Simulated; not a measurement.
# VO2 (P4_2/mnm): one cell under locks on the spin (series 2)

Aim: hold or release the moments of VO2 (P4_2/mnm) in several ways at one fixed cell, and compare the energies. Cell and atoms stay fixed.

Program: an electronic-structure code. Level of theory: DFT PBE+U (U_eff = 2 eV on V d), plane waves, PAW. These are calculated values, not measurements.

## (1) The system as given

It takes space group P4_2/mnm (No. 136, tetragonal). The conventional cell has a = 4.555 Å, b = 4.555 Å, c = 2.853 Å, α = 90.00°, β = 90.00°, γ = 90.00°. V (site symmetry mmm) has 6 O at 1.92 to 1.93 Å as nearest neighbours. Around O (site symmetry m2m) lie 3 V at 1.92 to 1.93 Å.

As a file:

```
CELL_PARAMETERS angstrom
4.55460 0.00000 0.00000
0.00000 4.55460 0.00000
0.00000 0.00000 2.85280
ATOMIC_POSITIONS crystal
V 0.00000 0.00000 0.00000
V 0.50000 0.50000 0.50000
O 0.30010 0.30010 0.00000
O 0.19990 0.80010 0.50000
O 0.69990 0.69990 0.00000
O 0.80010 0.19990 0.50000
```

The runs: site moments held (series factor 0.3; the input gives the size); total moment locked, 0.50 μB per cell; site moments held (series factor 0.95; the input gives the size); no spin polarisation; total moment locked, 2.20 μB per cell; antiferromagnetic site moments held at first, then free.

An earlier series on this cell reached its lowest free state from «ferromagnetic start, free, default search», perhaps among other starts.

## (2) Site moments held (series factor 0.3; the input gives the size)

The input, input.yaml:

```yaml
crystal:
  lattice:
    - [4.55460075, 0.0, 0.0]
    - [0.0, 4.55460075, 0.0]
    - [0.0, 0.0, 2.85280047]
  atoms:
    - { symbol: V, position: [0.0, 0.0, 0.0], spin: 0.28 }
    - { symbol: V, position: [0.5, 0.5, 0.5], spin: 0.28 }
    - { symbol: O, position: [0.3001, 0.3001, 0.0] }
    - { symbol: O, position: [0.1999, 0.8001, 0.5] }
    - { symbol: O, position: [0.6999, 0.6999, 0.0] }
    - { symbol: O, position: [0.8001, 0.1999, 0.5] }
basis:
  ecutwfc: 420
  ecutrho_ratio: 4
kpoints:
  mp_grid: { grid: [4, 4, 7] }
hamiltonian:
  xc: pbe
  hubbard:
    sites: [{ site: 0, l: d, u_eff: 2.0 }, { site: 1, l: d, u_eff: 2.0 }]
scf:
  occupations: { method: gaussian, width: 0.05 }
  lower_state_search: "off"
  max_iter: 150
output:
  forces: true
  stress: true
  eigenvalues: true
  populations: true
  hubbard: { sites: [{ site: 0, l: d }, { site: 1, l: d }] }
magnetization:
  spin_polarized: true
  spin_locking: { lock_spins: true }
```

The lock stays on to the end, so the result is a constrained state.

Launch:

```console
> dft run input.yaml --threads 4 --pin off --max-ram 6144MiB --backend cpu --events-out ev --progress --plain --runs-dir out
```

Log, shortened:

```text
Warning: output.stress: scf.convergence.dr2_threshold = 1e-7 eV (the SCF's general default) is looser than the 6e-10 eV advised for a printed stress (1e-10 eV for each atom of the cell: 6). What an SCF threshold leaves in a stress goes as its square root, and in the free energy as the [...]
Warning: output.stress: the lock of the moments that magnetization.spin_locking holds to the close lets an SCF meet its threshold on dr2 anywhere within the lock's freeze window, and the stress can move with the moments there: no threshold on dr2 bounds that. The window is the square root [...]
Warning: RAYON_NUM_THREADS=4 ignored (pool sized by the plan → 4); use --threads N
V: projections on atomic orbitals take those of the free atom [Ne] 3s2 3p6 3d3 4s2, of charge +0.00 (hamiltonian.pseudopotentials.projection_atoms); the dataset's partial waves leave at most 5.8e-7 of an orbital's norm unspanned inside its sphere
O: projections on atomic orbitals take those of the free atom [He] 2s2 2p4, of charge +0.00 (hamiltonian.pseudopotentials.projection_atoms); the dataset's partial waves leave at most 1.9e-8 of an orbital's norm unspanned inside its sphere
[...]
Pseudopotentials: kind: paw
Pseudopotential: V, paw, valence charge 13, recommended cutoff 420 eV (normal), V.paw
Pseudopotential: O, paw, valence charge 6, recommended cutoff 420 eV (normal), O.paw
Functional definition: PBE
[...]
Crystal: 6 atoms, lattice volume = 59.180 Å³
Basis set: ecut = 420 eV, 1153 PW (Γ), exchange–correlation on 64×64×40 points (8 copies of the dense FFT grid, shifted against one another)
Bands: 32, of which v1, the nominal top of the filled ones, is band 25 counted from 1 (24 counted from 0)
Symmetry: 16 space group operations
[...]
  atom   3  O     -0.05377469    -0.05377469     0.00000000
  atom   4  O      0.05377469    -0.05377469     0.00000000
  atom   5  O      0.05377469     0.05377469     0.00000000
  atom   6  O     -0.05377469     0.05377469     0.00000000
[...]
--- Stress (GPa, compression-positive) ---
        3.270124       0.000000       0.000000
        0.000000       3.270124       0.000000
        0.000000       0.000000       6.639615
  P = ⅓ Tr σ = 4.3933 GPa (43.933 kbar)
--- Band table (eV; the first three rows and the last of 48) ---
[...]
Occupation matrices written to <dir>
--- Löwdin populations: 6 sites ---
  site symbol       q [e]    m [muB]
     0      V     11.5824     0.3344
     1      V     11.5824     0.3344
     2      O      6.6667     0.0588
     3      O      6.6667     0.0588
     4      O      6.6667     0.0588
     5      O      6.6667     0.0588
  spilling = 0.003369 (of n_electrons = 50.000000)
--- Occupation matrices: 2 shells (run DFT+U table (all-electron-ortho-atomic); ε = 3.53e-3) ---
  V0 d_3D: site group D2h (mmm)
  V0 d_3D up     Tr n = 1.7662  λ = 0.173 0.188 0.307 0.348 0.750  [x2-y2 1.00 (T2g 1.00) B1g(1.00) | xz 0.50 (T2g 1.00) B2g(1.00) | xz 0.50 (Eg 1.00) B3g(1.00) | xy 0.71 (Eg 1.00) Ag(1.00) | z2 0.71 (T2g 1.00) Ag(1.00)]
  V0 d_3D dn     Tr n = 1.4358  λ = 0.121 0.256 0.306 0.322 0.430  [z2 0.72 (T2g 1.00) Ag(1.00) | xz 0.50 (T2g 1.00) B2g(1.00) | xy 0.72 (Eg 1.00) Ag(1.00) | xz 0.50 (Eg 1.00) B3g(1.00) | x2-y2 1.00 (T2g 1.00) B1g(1.00)]
  V1 d_3D: site group D2h (mmm)
  V1 d_3D up     Tr n = 1.7662  λ = 0.173 0.188 0.307 0.348 0.750  [x2-y2 1.00 (T2g 1.00) B1g(1.00) | xz 0.50 (T2g 1.00) B2g(1.00) | xz 0.50 (Eg 1.00) B3g(1.00) | xy 0.71 (Eg 1.00) Ag(1.00) | z2 0.71 (T2g 1.00) Ag(1.00)]
  V1 d_3D dn     Tr n = 1.4358  λ = 0.121 0.256 0.306 0.322 0.430  [z2 0.72 (T2g 1.00) Ag(1.00) | xz 0.50 (T2g 1.00) B2g(1.00) | xy 0.72 (Eg 1.00) Ag(1.00) | xz 0.50 (Eg 1.00) B3g(1.00) | x2-y2 1.00 (T2g 1.00) B1g(1.00)]
  Tr n, λ and their labels are of the run-group-symmetrised matrices; stabiliser: 16 of 32 elements of G0×{1,Θ} (closed), max defect 1.0e-15 at τ = 7.5e-4
```

Wall time 17 s (4 threads of Arm Neoverse N1, shared host); peak memory 0.43 GiB.

End state: no gap, pressure 4.4 GPa, moments in spheres V 0.28 μB, largest force component 0.05 eV/Å, 16 symmetry operations imposed.

The shells' filling, with natural orbitals sorted by occupation:

```
        shell  channel  electrons  over 0.8  0.2 to 0.8  under 0.2
V 3d (atom 1)       up       1.77         0           3          2
V 3d (atom 1)     down       1.44         0           4          1
```

## (3) Total moment locked, 0.50 μB per cell

Changes to input.yaml since step 2:

```diff
@@ -6,4 +6,4 @@
   atoms:
-    - { symbol: V, position: [0.0, 0.0, 0.0], spin: 0.28 }
-    - { symbol: V, position: [0.5, 0.5, 0.5], spin: 0.28 }
+    - { symbol: V, position: [0.0, 0.0, 0.0], spin: 0.25 }
+    - { symbol: V, position: [0.5, 0.5, 0.5], spin: 0.25 }
     - { symbol: O, position: [0.3001, 0.3001, 0.0] }
@@ -33,2 +33,3 @@
   spin_polarized: true
-  spin_locking: { lock_spins: true }
+  initial_magnetization: 0.5
+  spin_locking: { lock_magnetization: hard }
```

The lock stays on to the end, so the result is a constrained state.

Launch:

```console
> dft run input.yaml --threads 4 --pin off --max-ram 6144MiB --backend cpu --events-out ev --progress --plain --runs-dir out
```

Log, shortened:

```text
Warning: output.stress: scf.convergence.dr2_threshold = 1e-7 eV (the SCF's general default) is looser than the 6e-10 eV advised for a printed stress (1e-10 eV for each atom of the cell: 6). What an SCF threshold leaves in a stress goes as its square root, and in the free energy as the [...]
Warning: RAYON_NUM_THREADS=4 ignored (pool sized by the plan → 4); use --threads N
V: projections on atomic orbitals take those of the free atom [Ne] 3s2 3p6 3d3 4s2, of charge +0.00 (hamiltonian.pseudopotentials.projection_atoms); the dataset's partial waves leave at most 5.8e-7 of an orbital's norm unspanned inside its sphere
O: projections on atomic orbitals take those of the free atom [He] 2s2 2p4, of charge +0.00 (hamiltonian.pseudopotentials.projection_atoms); the dataset's partial waves leave at most 1.9e-8 of an orbital's norm unspanned inside its sphere
[...]
Pseudopotentials: kind: paw
Pseudopotential: V, paw, valence charge 13, recommended cutoff 420 eV (normal), V.paw
[...]
     2      O      6.6585    -0.0845
     3      O      6.6585    -0.0845
     4      O      6.6585    -0.0845
     5      O      6.6585    -0.0845
  spilling = 0.003347 (of n_electrons = 50.000000)
--- Occupation matrices: 2 shells (run DFT+U table (all-electron-ortho-atomic); ε = 9.61e-3) ---
  V0 d_3D: site group D2h (mmm)
  V0 d_3D up     Tr n = 1.8179  λ = 0.141 0.301 0.344 0.445 0.588  [z2 0.75 (T2g 1.00) Ag(1.00) | xy 0.75 (Eg 1.00) Ag(1.00) | xz 0.50 (Eg 1.00) B3g(1.00) | x2-y2 1.00 (T2g 1.00) B1g(1.00) | xz 0.50 (T2g 1.00) B2g(1.00)]
  V0 d_3D dn     Tr n = 1.4027  λ = 0.154 0.162 0.303 0.309 0.475  [2× x2-y2 0.50 (T2g 1.00) B2g(0.50) | 2× z2 0.30 (Eg 0.94) Ag(0.50) | xy 0.59 (T2g 0.88) Ag(1.00)]
  V1 d_3D: site group D2h (mmm)
  V1 d_3D up     Tr n = 1.8179  λ = 0.141 0.301 0.344 0.445 0.588  [z2 0.75 (T2g 1.00) Ag(1.00) | xy 0.75 (Eg 1.00) Ag(1.00) | xz 0.50 (Eg 1.00) B3g(1.00) | x2-y2 1.00 (T2g 1.00) B1g(1.00) | xz 0.50 (T2g 1.00) B2g(1.00)]
  V1 d_3D dn     Tr n = 1.4027  λ = 0.154 0.162 0.303 0.309 0.475  [2× x2-y2 0.50 (T2g 1.00) B2g(0.50) | 2× z2 0.30 (Eg 0.94) Ag(0.50) | xy 0.59 (T2g 0.88) Ag(1.00)]
  Tr n, λ and their labels are of the run-group-symmetrised matrices; stabiliser: 16 of 32 elements of G0×{1,Θ} (closed), max defect 9.1e-16 at τ = 2.0e-3
```

Run time: 33 s. Hardware: 4 threads of Arm Neoverse N1, shared host; peak memory 0.56 GiB.

End state: no gap, pressure 3.1 GPa, moments in spheres V 0.30; O -0.07 μB, largest force component 0.03 eV/Å, 16 symmetry operations imposed.

How the shells are filled (orbitals counted by the eigenvalues of the occupation matrices):

```
        shell  channel  electrons  over 0.8  0.2 to 0.8  under 0.2
V 3d (atom 1)       up       1.82         0           4          1
V 3d (atom 1)     down       1.40         0           3          2
```

## (4) Site moments held (series factor 0.95; the input gives the size)

The input, input.yaml:

```yaml
crystal:
  lattice:
    - [4.55460075, 0.0, 0.0]
    - [0.0, 4.55460075, 0.0]
    - [0.0, 0.0, 2.85280047]
  atoms:
    - { symbol: V, position: [0.0, 0.0, 0.0], spin: 0.88 }
    - { symbol: V, position: [0.5, 0.5, 0.5], spin: 0.88 }
    - { symbol: O, position: [0.3001, 0.3001, 0.0] }
    - { symbol: O, position: [0.1999, 0.8001, 0.5] }
    - { symbol: O, position: [0.6999, 0.6999, 0.0] }
    - { symbol: O, position: [0.8001, 0.1999, 0.5] }
basis:
  ecutwfc: 420
  ecutrho_ratio: 4
kpoints:
  mp_grid: { grid: [4, 4, 7] }
hamiltonian:
  xc: pbe
  hubbard:
    sites:
      - { site: 0, l: d, u_eff: 2.0, starting_ns: [{ spin: up, occupation_matrix: s0up }, { spin: down, occupation_matrix: s0down }] }
      - { site: 1, l: d, u_eff: 2.0, starting_ns: [{ spin: up, occupation_matrix: s1up }, { spin: down, occupation_matrix: s1down }] }
    occupation_matrices:
      s0up:
        matrix:
          - [0.02, 0.0, 0.0, 0.0, 0.0]
          - [0.0, 0.495, 0.475, 0.0, 0.0]
          - [0.0, 0.475, 0.495, 0.0, 0.0]
          - [0.0, 0.0, 0.0, 0.02, 0.0]
          - [0.0, 0.0, 0.0, 0.0, 0.02]
      s0down:
        matrix:
          - [0.02, 0.0, 0.0, 0.0, 0.0]
          - [0.0, 0.02, 0.0, 0.0, 0.0]
          - [0.0, 0.0, 0.02, 0.0, 0.0]
          - [0.0, 0.0, 0.0, 0.02, 0.0]
          - [0.0, 0.0, 0.0, 0.0, 0.02]
      s1up:
        matrix:
          - [0.02, 0.0, 0.0, 0.0, 0.0]
          - [0.0, 0.495, -0.475, 0.0, 0.0]
          - [0.0, -0.475, 0.495, 0.0, 0.0]
          - [0.0, 0.0, 0.0, 0.02, 0.0]
          - [0.0, 0.0, 0.0, 0.0, 0.02]
      s1down:
        matrix:
          - [0.02, 0.0, 0.0, 0.0, 0.0]
          - [0.0, 0.02, 0.0, 0.0, 0.0]
          - [0.0, 0.0, 0.02, 0.0, 0.0]
          - [0.0, 0.0, 0.0, 0.02, 0.0]
          - [0.0, 0.0, 0.0, 0.0, 0.02]
    ns_hold: { iters: 8 }
scf:
  occupations: { method: gaussian, width: 0.05 }
  lower_state_search: "off"
  max_iter: 150
output:
  forces: true
  stress: true
  eigenvalues: true
  populations: true
  hubbard: { sites: [{ site: 0, l: d }, { site: 1, l: d }] }
magnetization:
  spin_polarized: true
  spin_locking: { lock_spins: true }
```

The typed matrices are held for 8 cycles. The lock stays on to the end, so the result is a constrained state.

Launch:

```console
> dft run input.yaml --threads 4 --pin off --max-ram 6144MiB --backend cpu --events-out ev --progress --plain --runs-dir out
```

Log, shortened:

```text
Warning: output.stress: scf.convergence.dr2_threshold = 1e-7 eV (the SCF's general default) is looser than the 6e-10 eV advised for a printed stress (1e-10 eV for each atom of the cell: 6). What an SCF threshold leaves in a stress goes as its square root, and in the free energy as the [...]
Warning: output.stress: the lock of the moments that magnetization.spin_locking holds to the close lets an SCF meet its threshold on dr2 anywhere within the lock's freeze window, and the stress can move with the moments there: no threshold on dr2 bounds that. The window is the square root [...]
Warning: RAYON_NUM_THREADS=4 ignored (pool sized by the plan → 4); use --threads N
V: projections on atomic orbitals take those of the free atom [Ne] 3s2 3p6 3d3 4s2, of charge +0.00 (hamiltonian.pseudopotentials.projection_atoms); the dataset's partial waves leave at most 5.8e-7 of an orbital's norm unspanned inside its sphere
O: projections on atomic orbitals take those of the free atom [He] 2s2 2p4, of charge +0.00 (hamiltonian.pseudopotentials.projection_atoms); the dataset's partial waves leave at most 1.9e-8 of an orbital's norm unspanned inside its sphere
[...]
Pseudopotentials: kind: paw
[...]
  V0 d_3D dn     Tr n = 1.0227  λ = 0.132 0.136 0.161 0.283 0.311  [z2 0.74 (T2g 1.00) Ag(1.00) | xz 0.50 (T2g 1.00) B2g(1.00) | x2-y2 1.00 (T2g 1.00) B1g(1.00) | xy 0.74 (Eg 1.00) Ag(1.00) | xz 0.50 (Eg 1.00) B3g(1.00)]
  specified occupation → V0 d_3D up: matrix, ‖Δ‖_F = 0.6830, Tr Δ = -1.1395, displaced = 0.7366, d_λ = 0.6830; orbital distance = 0.0000
  specified occupation → V0 d_3D dn: matrix, ‖Δ‖_F = 0.4469, Tr Δ = -0.9227, displaced = 0.4614, d_λ = 0.4469; orbital distance = 0.0000
  V1 d_3D: site group D2h (mmm)
  V1 d_3D up     Tr n = 2.1895  λ = 0.258 0.351 0.370 0.407 0.803  [z2 0.98 (T2g 0.62) Ag(1.00) | xz 0.50 (Eg 1.00) B3g(1.00) | xy 0.98 (Eg 0.62) Ag(1.00) | x2-y2 1.00 (T2g 1.00) B1g(1.00) | xz 0.50 (T2g 1.00) B2g(1.00)]
  V1 d_3D dn     Tr n = 1.0227  λ = 0.132 0.136 0.161 0.283 0.311  [z2 0.74 (T2g 1.00) Ag(1.00) | xz 0.50 (T2g 1.00) B2g(1.00) | x2-y2 1.00 (T2g 1.00) B1g(1.00) | xy 0.74 (Eg 1.00) Ag(1.00) | xz 0.50 (Eg 1.00) B3g(1.00)]
  specified occupation → V1 d_3D up: matrix, ‖Δ‖_F = 0.6830, Tr Δ = -1.1395, displaced = 0.7366, d_λ = 0.6830; orbital distance = 0.0000
  specified occupation → V1 d_3D dn: matrix, ‖Δ‖_F = 0.4469, Tr Δ = -0.9227, displaced = 0.4614, d_λ = 0.4469; orbital distance = 0.0000
  Tr n, λ and their labels are of the run-group-symmetrised matrices; stabiliser: 16 of 32 elements of G0×{1,Θ} (closed), max defect 1.0e-15 at τ = 4.7e-4
```

Run time: 9.3 s. Hardware: 4 threads of Arm Neoverse N1, shared host; peak memory 0.43 GiB.

End state: no gap, pressure 4.2 GPa, moments in spheres V 0.88; O -0.07 μB, largest force component 0.22 eV/Å, 16 symmetry operations imposed.

How the shells are filled (orbitals counted by the eigenvalues of the occupation matrices):

```
        shell  channel  electrons  over 0.8  0.2 to 0.8  under 0.2
V 3d (atom 1)       up       2.19         1           4          0
V 3d (atom 1)     down       1.02         0           2          3
```

## (5) No spin polarisation

The input, input.yaml:

```yaml
crystal:
  lattice:
    - [4.55460075, 0.0, 0.0]
    - [0.0, 4.55460075, 0.0]
    - [0.0, 0.0, 2.85280047]
  atoms:
    - { symbol: V, position: [0.0, 0.0, 0.0] }
    - { symbol: V, position: [0.5, 0.5, 0.5] }
    - { symbol: O, position: [0.3001, 0.3001, 0.0] }
    - { symbol: O, position: [0.1999, 0.8001, 0.5] }
    - { symbol: O, position: [0.6999, 0.6999, 0.0] }
    - { symbol: O, position: [0.8001, 0.1999, 0.5] }
basis:
  ecutwfc: 420
  ecutrho_ratio: 4
kpoints:
  mp_grid: { grid: [4, 4, 7] }
hamiltonian:
  xc: pbe
  hubbard:
    sites: [{ site: 0, l: d, u_eff: 2.0 }, { site: 1, l: d, u_eff: 2.0 }]
scf:
  occupations: { method: gaussian, width: 0.05 }
  lower_state_search: "off"
  max_iter: 150
output:
  forces: true
  stress: true
  eigenvalues: true
  populations: true
  hubbard: { sites: [{ site: 0, l: d }, { site: 1, l: d }] }
```

Launch:

```console
> dft run input.yaml --threads 4 --pin off --max-ram 6144MiB --backend cpu --events-out ev --progress --plain --runs-dir out
```

Log, shortened:

```text
Warning: RAYON_NUM_THREADS=4 ignored (pool sized by the plan → 4); use --threads N
V: projections on atomic orbitals take those of the free atom [Ne] 3s2 3p6 3d3 4s2, of charge +0.00 (hamiltonian.pseudopotentials.projection_atoms); the dataset's partial waves leave at most 5.8e-7 of an orbital's norm unspanned inside its sphere
O: projections on atomic orbitals take those of the free atom [He] 2s2 2p4, of charge +0.00 (hamiltonian.pseudopotentials.projection_atoms); the dataset's partial waves leave at most 1.9e-8 of an orbital's norm unspanned inside its sphere
[...]
Pseudopotentials: kind: paw
Pseudopotential: V, paw, valence charge 13, recommended cutoff 420 eV (normal), V.paw
Pseudopotential: O, paw, valence charge 6, recommended cutoff 420 eV (normal), O.paw
Functional definition: PBE
[...]
Crystal: 6 atoms, lattice volume = 59.180 Å³
[...]
--- Band table (eV; the first three rows and the last of 24) ---
[...]
Occupation matrices written to <dir>
--- Löwdin populations: 6 sites ---
  site symbol       q [e]
     0      V     11.6249
     1      V     11.6249
     2      O      6.6468
     3      O      6.6468
     4      O      6.6468
     5      O      6.6468
  spilling = 0.003258 (of n_electrons = 50.000000)
--- Occupation matrices: 2 shells (run DFT+U table (all-electron-ortho-atomic); ε = 3.11e-3) ---
  V0 d_3D: site group D2h (mmm)
  V0 d_3D -      Tr n = 1.6236  λ = 0.279 0.290 0.321 0.334 0.399  [xz 0.50 (T2g 1.00) B2g(1.00) | z2 0.99 (T2g 0.66) Ag(1.00) | xz 0.50 (Eg 1.00) B3g(1.00) | xy 0.99 (Eg 0.66) Ag(1.00) | x2-y2 1.00 (T2g 1.00) B1g(1.00)]
  V1 d_3D: site group D2h (mmm)
  V1 d_3D -      Tr n = 1.6236  λ = 0.279 0.290 0.321 0.334 0.399  [xz 0.50 (T2g 1.00) B2g(1.00) | z2 0.99 (T2g 0.66) Ag(1.00) | xz 0.50 (Eg 1.00) B3g(1.00) | xy 0.99 (Eg 0.66) Ag(1.00) | x2-y2 1.00 (T2g 1.00) B1g(1.00)]
  Tr n, λ and their labels are of the run-group-symmetrised matrices; stabiliser: 32 of 32 elements of G0×{1,Θ} (closed), max defect 9.4e-16 at τ = 6.6e-4
```

Wall time 2.4 s (4 threads of Arm Neoverse N1, shared host); peak memory 0.39 GiB.

Result: no gap, pressure 0.1 GPa, no moment over 0.05 μB in any sphere, largest force component 0.11 eV/Å, 16 symmetry operations imposed.

The shells' filling, with natural orbitals sorted by occupation:

```
        shell    channel  electrons  over 0.8  0.2 to 0.8  under 0.2
V 3d (atom 1)  each spin       1.62         0           5          0
```

(Part 1 of 2 ends here.)
